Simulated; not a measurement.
Crystal: LaP.

```
La P
1.0
     0.00000    3.01250    3.01250
     3.01250    0.00000    3.01250
     3.01250    3.01250    0.00000
La P
1 1
Direct
  0.00000 0.00000 0.00000
  0.50000 0.50000 0.50000
```

A run of the program on this cell left the log below. Logs are shortened: lines on timing, memory, paths and dates and some standing lists are left out, and cuts for length are marked.

```text
Warning: RAYON_NUM_THREADS=2 ignored (pool sized by the plan → 2); use --threads N
LAPW: plane waves up to 6.327 Å⁻¹, error target 1.0e-3 eV per atom; Dirac's equation on spinors; P in spheres of 1.349 Å, 13 of its electrons in bands; La in spheres of 1.663 Å, 29 of its electrons in bands (how accurate: hamiltonian.pseudopotentials.lapw.basis_error, Limitations)
Engine: dft, x86_64-unknown-linux-gnu
Pseudopotentials: kind: all_electron
Pseudopotential: La, LAPW, valence charge 29, lapw/all_electron/dirac/gaussian/La, Dirac's equation, gaussian nucleus
Pseudopotential: P, LAPW, valence charge 13, lapw/all_electron/dirac/gaussian/P, Dirac's equation, gaussian nucleus
Functional definition: PBEsol
  exchange = pbesol_x
  correlation = pbesol_c
non-collinear run that drives no moment, with spin-orbit: no starting moment large enough to seed its density (crystal.atoms[].spin), no starting occupations that ask for one, no magnetisation constraint and no magnetic field, so the semilocal B_xc is pinned to zero
Crystal: 2 atoms, lattice volume = 54.678 Å³
[... 36 lines left out ...]
Entropy (-TS):   -0.003259 eV (-1.630 meV/atom)
Fermi energy:    11.311458 eV
--- Per-component energies (eV) ---
  E_band       = -3370.620334
  E_kinetic    = 256634.675713
  E_xc         = -6081.065817
  E_electrostatic = -490984.649098  (all electrons and nuclei)
  E_smearing   = -0.003259  (= −TS)
  E_closure    = 0.000000  (closes the sum)
  E_atoms      = -240416.865012  (free atoms, spherical and without spin; not in F)
  Σ components = -240431.042463   (vs F -240431.042463, Δ=0.00e0)
  Basis errors (estimates in eV, not in F): energy 3.5e-4 per atom: plane waves 3.1e-4 (1.7e-4 summed), levels above the bands 4.1e-25, relativity 4.4e-8, radial functions 3.7e-5, core shells 1.3e-11; eigenvalues (radial functions only) 1.8e-6; not estimated: angular momenta, meshes, grids; target (lapw.basis_error) 1.0e-3; muffin-tin radii P 1.349 Å, La 1.663 Å
--- Forces (eV/Å), atoms counted from 1 ---
  atom   1  La    -0.00000000    -0.00000000    -0.00000000
  atom   2  P      0.00000000    -0.00000000     0.00000000
  max |Σ_I F_I| component: 1.32e-23 eV/Å
--- Stress (GPa, compression-positive) ---
       -1.664246      -0.000000      -0.000000
       -0.000000      -1.664246      -0.000000
       -0.000000      -0.000000      -1.664246
  P = ⅓ Tr σ = -1.6642 GPa (-16.642 kbar)
--- Band table (eV; the first three rows and the last of 16) ---
  k-point 0: bands = ["-246.7126", "-246.7126", "-192.4832", "-192.4832", "-175.3360", "-175.3360", "-175.3360", "-175.3360", "-154.9247", "-154.9247", "-106.2716", "-106.2716", "-105.3578", "-105.3578", "-105.3578", "-105.3578", "-86.3996", "-86.3996", "-86.3996", "-86.3996", "-83.4348", "-83.4348", "-83.4222", "-83.4222", "-83.4222", "-83.4222", "-20.4124", "-20.4124", "-5.6866", "-5.6866", "-3.1967", "-3.1967", "-3.1967", "-3.1967", "2.1094", "2.1094", "11.3098", "11.3098", "11.4064", "11.4064", "11.4064", "11.4064", "12.9812", "12.9812", "12.9812", "12.9812", "13.0709", "13.0709", "13.8981", "13.8981", "13.8981", "13.8981"]
  k-point 1: bands = ["-246.7126", "-246.7126", "-192.4832", "-192.4832", "-175.3360", "-175.3360", "-175.3360", "-175.3360", "-154.9247", "-154.9247", "-106.2716", "-106.2716", "-105.3578", "-105.3578", "-105.3578", "-105.3578", "-86.3996", "-86.3996", "-86.3996", "-86.3996", "-83.4348", "-83.4348", "-83.4222", "-83.4222", "-83.4222", "-83.4222", "-20.4001", "-20.4001", "-5.7399", "-5.7399", "-3.3558", "-3.3558", "-3.2112", "-3.2112", "2.4752", "2.4752", "10.2909", "10.2909", "10.6909", "10.6909", "10.7202", "10.7202", "13.0365", "13.0365", "13.3422", "13.3422", "13.3822", "13.3822", "14.1404", "14.1404", "14.1967", "14.1967"]
  k-point 2: bands = ["-246.7126", "-246.7126", "-192.4832", "-192.4832", "-175.3360", "-175.3360", "-175.3360", "-175.3360", "-154.9247", "-154.9247", "-106.2716", "-106.2716", "-105.3578", "-105.3578", "-105.3578", "-105.3578", "-86.3996", "-86.3996", "-86.3996", "-86.3996", "-83.4348", "-83.4348", "-83.4222", "-83.4222", "-83.4222", "-83.4222", "-20.3753", "-20.3753", "-5.8528", "-5.8528", "-3.6216", "-3.6216", "-3.2399", "-3.2399", "3.2239", "3.2239", "8.8254", "8.8254", "9.8923", "9.8923", "9.8995", "9.8995", "13.3820", "13.3820", "13.8765", "13.8765", "13.9083", "13.9083", "14.3055", "14.3055", "14.3487", "14.3487"]
  k-point 15: bands = ["-246.7126", "-246.7126", "-192.4832", "-192.4832", "-175.3360", "-175.3360", "-175.3360", "-175.3360", "-154.9247", "-154.9247", "-106.2716", "-106.2716", "-105.3578", "-105.3578", "-105.3578", "-105.3578", "-86.3996", "-86.3996", "-86.3996", "-86.3996", "-83.4348", "-83.4348", "-83.4222", "-83.4222", "-83.4222", "-83.4222", "-20.3474", "-20.3474", "-5.9247", "-5.9247", "-3.6267", "-3.6267", "-3.4988", "-3.4988", "2.7983", "2.7983", "9.9171", "9.9171", "10.2291", "10.2291", "10.4508", "10.4508", "12.6711", "12.6711", "13.9490", "13.9490", "14.1467", "14.1467", "14.3491", "14.3491", "14.3793", "14.3793"]
```

Question: Write the input and the command behind it.

Answer: Band structure with PBEsol, spin-orbit coupling, no magnetisation. The files as run (others can give the same):

input.yaml
```yaml
crystal:
  lattice:
    - [0.0, 3.0125, 3.0125]
    - [3.0125, 0.0, 3.0125]
    - [3.0125, 3.0125, 0.0]
  atoms:
    - { symbol: La, position: [0.0, 0.0, 0.0] }
    - { symbol: P, position: [0.5, 0.5, 0.5] }
kpoints:
  mp_grid: { grid: [6, 6, 6] }
  band_path:
    path:
      - [0.0, 0.0, 0.0]
      - [0.5, 0.0, 0.5]
      - [0.5, 0.25, 0.75]
      - [0.375, 0.375, 0.75]
      - [0.0, 0.0, 0.0]
      - [0.5, 0.5, 0.5]
      - [0.625, 0.25, 0.625]
      - [0.5, 0.25, 0.75]
    npoints: 6
scf:
  occupations: { method: fermi_dirac, width: 0.05 }
hamiltonian:
  xc: pbesol
  pseudopotentials: { kind: all_electron, lapw: { basis_error: 0.001 } }
magnetization:
  noncollinear: true
  spin_orbit: true
output:
  forces: true
  stress: true
  eigenvalues: true
```

Potentials or basis: all-electron LAPW, relativistic spinors.
Command:
```console
$ dft run input.yaml --threads 2 --pin off --max-ram 6144MiB --backend cpu --events-out ev --progress --plain --runs-dir out
```

Caveat: the k mesh is thin for a metal, which can move the energy by tens of meV per atom.

Run time: the PBEsol band structure with spin-orbit coupling behind this (2 atoms in its input) took 7.1 s (wall time) on 2 threads of AMD EPYC 9R45 (Zen 5), with a peak memory of 0.44 GiB. The host was shared, so the time is rough. The program was a development build.
